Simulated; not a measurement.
**MoS2 with a defect (F on an S site): a single-point run**

The task is a single point on MoS2 with a defect (F on an S site) that gives the gradients at the nuclei.

Computed with an electronic-structure code (DFT, PBE, plane-wave PAW, default files, scalar-relativistic, unless a step's input says otherwise).

## (1) The structure to begin with

Symmetry: P3m1, No. 156, trigonal system. The conventional cell has a = 9.507 Å, b = 9.507 Å, c = 12.324 Å, α = 90.00°, β = 90.00°, γ = 120.00°. Mo (site symmetry 3m) has 6 S at 2.41 Å as nearest neighbours. Around Mo (site symmetry 1) lie 6 S at 2.41 Å. Mo (site symmetry m) has 5 S at 2.41 Å and 1 F at 2.41 Å as nearest neighbours. Mo (site symmetry m) has 6 S at 2.41 Å as nearest neighbours. F (site symmetry 3m) is surrounded by 3 Mo at 2.41 Å. Only part of the 21 independent sites is listed.

The input asks for a charge of +1 e on the cell.

Structure file:

```cif
data_structure
_symmetry_space_group_name_H-M 'P 1'
_symmetry_Int_Tables_number 1
_cell_length_a 9.5070
_cell_length_b 9.5070
_cell_length_c 12.3240
_cell_angle_alpha 90.000
_cell_angle_beta 90.000
_cell_angle_gamma 120.000
_cell_volume 964.65
loop_
_atom_site_label
_atom_site_type_symbol
_atom_site_fract_x
_atom_site_fract_y
_atom_site_fract_z
_atom_site_occupancy
Mo1 Mo 0.11111 0.22222 0.25000 1
Mo2 Mo 0.11111 0.55556 0.25000 1
Mo3 Mo 0.11111 0.88889 0.25000 1
Mo4 Mo 0.44444 0.22222 0.25000 1
Mo5 Mo 0.44444 0.55556 0.25000 1
Mo6 Mo 0.44444 0.88889 0.25000 1
Mo7 Mo 0.77778 0.22222 0.25000 1
Mo8 Mo 0.77778 0.55556 0.25000 1
Mo9 Mo 0.77778 0.88889 0.25000 1
Mo10 Mo 0.22222 0.11111 0.75000 1
Mo11 Mo 0.22222 0.44444 0.75000 1
Mo12 Mo 0.22222 0.77778 0.75000 1
Mo13 Mo 0.55556 0.11111 0.75000 1
Mo14 Mo 0.55556 0.44444 0.75000 1
Mo15 Mo 0.55556 0.77778 0.75000 1
Mo16 Mo 0.88889 0.11111 0.75000 1
Mo17 Mo 0.88889 0.44444 0.75000 1
Mo18 Mo 0.88889 0.77778 0.75000 1
F1 F 0.11111 0.22222 0.62300 1
S1 S 0.11111 0.55556 0.62300 1
S2 S 0.11111 0.88889 0.62300 1
S3 S 0.44444 0.22222 0.62300 1
S4 S 0.44444 0.55556 0.62300 1
S5 S 0.44444 0.88889 0.62300 1
S6 S 0.77778 0.22222 0.62300 1
S7 S 0.77778 0.55556 0.62300 1
S8 S 0.77778 0.88889 0.62300 1
S9 S 0.22222 0.11111 0.12300 1
S10 S 0.22222 0.44444 0.12300 1
S11 S 0.22222 0.77778 0.12300 1
S12 S 0.55556 0.11111 0.12300 1
S13 S 0.55556 0.44444 0.12300 1
S14 S 0.55556 0.77778 0.12300 1
S15 S 0.88889 0.11111 0.12300 1
S16 S 0.88889 0.44444 0.12300 1
S17 S 0.88889 0.77778 0.12300 1
S18 S 0.11111 0.22222 0.87700 1
S19 S 0.11111 0.55556 0.87700 1
S20 S 0.11111 0.88889 0.87700 1
S21 S 0.44444 0.22222 0.87700 1
S22 S 0.44444 0.55556 0.87700 1
S23 S 0.44444 0.88889 0.87700 1
S24 S 0.77778 0.22222 0.87700 1
S25 S 0.77778 0.55556 0.87700 1
S26 S 0.77778 0.88889 0.87700 1
S27 S 0.22222 0.11111 0.37700 1
S28 S 0.22222 0.44444 0.37700 1
S29 S 0.22222 0.77778 0.37700 1
S30 S 0.55556 0.11111 0.37700 1
S31 S 0.55556 0.44444 0.37700 1
S32 S 0.55556 0.77778 0.37700 1
S33 S 0.88889 0.11111 0.37700 1
S34 S 0.88889 0.44444 0.37700 1
S35 S 0.88889 0.77778 0.37700 1
```

## (2) Running it

The input, input.yaml:

```yaml
crystal:
  lattice:
    - [9.507, 0.0, 0.0]
    - [-4.7535, 8.2333035138, 0.0]
    - [0.0, 0.0, 12.324]
  atoms:
    - { symbol: Mo, position: [0.1111111111, 0.2222222222, 0.25] }
    - { symbol: Mo, position: [0.1111111111, 0.5555555556, 0.25] }
    - { symbol: Mo, position: [0.1111111111, 0.8888888889, 0.25] }
    - { symbol: Mo, position: [0.4444444444, 0.2222222222, 0.25] }
    - { symbol: Mo, position: [0.4444444444, 0.5555555556, 0.25] }
    - { symbol: Mo, position: [0.4444444444, 0.8888888889, 0.25] }
    - { symbol: Mo, position: [0.7777777778, 0.2222222222, 0.25] }
    - { symbol: Mo, position: [0.7777777778, 0.5555555556, 0.25] }
    - { symbol: Mo, position: [0.7777777778, 0.8888888889, 0.25] }
    - { symbol: Mo, position: [0.2222222222, 0.1111111111, 0.75] }
    - { symbol: Mo, position: [0.2222222222, 0.4444444444, 0.75] }
    - { symbol: Mo, position: [0.2222222222, 0.7777777778, 0.75] }
    - { symbol: Mo, position: [0.5555555556, 0.1111111111, 0.75] }
    - { symbol: Mo, position: [0.5555555556, 0.4444444444, 0.75] }
    - { symbol: Mo, position: [0.5555555556, 0.7777777778, 0.75] }
    - { symbol: Mo, position: [0.8888888889, 0.1111111111, 0.75] }
    - { symbol: Mo, position: [0.8888888889, 0.4444444444, 0.75] }
    - { symbol: Mo, position: [0.8888888889, 0.7777777778, 0.75] }
    - { symbol: F, position: [0.1111111111, 0.2222222222, 0.623] }
    - { symbol: S, position: [0.1111111111, 0.5555555556, 0.623] }
    - { symbol: S, position: [0.1111111111, 0.8888888889, 0.623] }
    - { symbol: S, position: [0.4444444444, 0.2222222222, 0.623] }
    - { symbol: S, position: [0.4444444444, 0.5555555556, 0.623] }
    - { symbol: S, position: [0.4444444444, 0.8888888889, 0.623] }
    - { symbol: S, position: [0.7777777778, 0.2222222222, 0.623] }
    - { symbol: S, position: [0.7777777778, 0.5555555556, 0.623] }
    - { symbol: S, position: [0.7777777778, 0.8888888889, 0.623] }
    - { symbol: S, position: [0.2222222222, 0.1111111111, 0.123] }
    - { symbol: S, position: [0.2222222222, 0.4444444444, 0.123] }
    - { symbol: S, position: [0.2222222222, 0.7777777778, 0.123] }
    - { symbol: S, position: [0.5555555556, 0.1111111111, 0.123] }
    - { symbol: S, position: [0.5555555556, 0.4444444444, 0.123] }
    - { symbol: S, position: [0.5555555556, 0.7777777778, 0.123] }
    - { symbol: S, position: [0.8888888889, 0.1111111111, 0.123] }
    - { symbol: S, position: [0.8888888889, 0.4444444444, 0.123] }
    - { symbol: S, position: [0.8888888889, 0.7777777778, 0.123] }
    - { symbol: S, position: [0.1111111111, 0.2222222222, 0.877] }
    - { symbol: S, position: [0.1111111111, 0.5555555556, 0.877] }
    - { symbol: S, position: [0.1111111111, 0.8888888889, 0.877] }
    - { symbol: S, position: [0.4444444444, 0.2222222222, 0.877] }
    - { symbol: S, position: [0.4444444444, 0.5555555556, 0.877] }
    - { symbol: S, position: [0.4444444444, 0.8888888889, 0.877] }
    - { symbol: S, position: [0.7777777778, 0.2222222222, 0.877] }
    - { symbol: S, position: [0.7777777778, 0.5555555556, 0.877] }
    - { symbol: S, position: [0.7777777778, 0.8888888889, 0.877] }
    - { symbol: S, position: [0.2222222222, 0.1111111111, 0.377] }
    - { symbol: S, position: [0.2222222222, 0.4444444444, 0.377] }
    - { symbol: S, position: [0.2222222222, 0.7777777778, 0.377] }
    - { symbol: S, position: [0.5555555556, 0.1111111111, 0.377] }
    - { symbol: S, position: [0.5555555556, 0.4444444444, 0.377] }
    - { symbol: S, position: [0.5555555556, 0.7777777778, 0.377] }
    - { symbol: S, position: [0.8888888889, 0.1111111111, 0.377] }
    - { symbol: S, position: [0.8888888889, 0.4444444444, 0.377] }
    - { symbol: S, position: [0.8888888889, 0.7777777778, 0.377] }
total_charge: 1
kpoints:
  mp_grid: { grid: [3, 3, 2] }
scf:
  occupations: { method: gaussian, width: 1.0 }
  max_iter: 80
hamiltonian:
  xc: pbe
  pseudopotentials: { kind: paw }
output:
  forces: true
  stress: true
  populations: true
  efg:
    quadrupole_moments_barn: { Mo: -0.022, S: -0.0694 }
    contact_densities: true
```

Command:

```
dft run input.yaml --threads 4 --pin off --max-ram 8192MiB --backend cpu --events-out ev --progress --plain --runs-dir out
```

What happens when this is run?

This run ends as converged, with warnings (gradients without spin orbit). Convergence says nothing about whether the input makes sense.

In the input, scf.occupations.method is gaussian; scf.occupations.width is 1.0. The width is far wider than usual, so occupations near the Fermi level are blurred and the entropy term grows.

The test: set scf.occupations.method to fermi_dirac and scf.occupations.width to 0.01.

Time and hardware: of two timed runs behind this (inputs of 54 atoms), the shorter took 1.9 min of wall time and the longer 2.1 min, on 4 threads of Arm Neoverse V1. The hosts were shared, and the program was a development build.
